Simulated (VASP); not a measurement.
HfTe2, 3 atoms in the cell. It takes space group P-3m1 (No. 164, trigonal). The conventional cell has a = 3.883 Å, b = 3.883 Å, c = 6.555 Å, α = 90.00°, β = 90.00°, γ = 120.00°. Hf (site symmetry -3m) is surrounded by 6 Te at 2.87 Å. Around Te (site symmetry 3m) lie 3 Hf at 2.87 Å. The cell is a database's computed one.

```yaml
Program: VASP 6.6.1
Task: relaxation of cell and atoms
Functional: PBE
Dispersion: D3(BJ)
Potentials_or_basis: VASP PAW PBE potentials, release 64 (Hf_pv, Te)
Cutoff: 600 eV
k_mesh: 12 × 12 × 5
Occupations: methfessel-paxton, width 0.1 eV
Spin: no spin polarisation
Further_INCAR_settings: ALGO = Normal; EDIFF = 1e-07; IBRION = 2; EDIFFG = -0.005; NSW = 90; ISIF = 3
```

Potentials or basis: VASP PAW PBE potentials, release 64 (Hf_pv, Te).

Run with:

```sh
$ cat potpaw_PBE.64/Hf_pv/POTCAR potpaw_PBE.64/Te/POTCAR > POTCAR
$ mpirun -np 1 vasp_std > vasp.out
```

Hardware: 1 thread of Intel(R) Xeon(R) Platinum 8488C (Sapphire Rapids), with other jobs on the host.

Q: Estimate the wall time of this run.

A: It took 2.6 min on 1 thread of Intel(R) Xeon(R) Platinum 8488C (Sapphire Rapids) (shared host), peak memory 0.34 GiB. Counts: scf iterations 32, k points 81, ion steps 4.
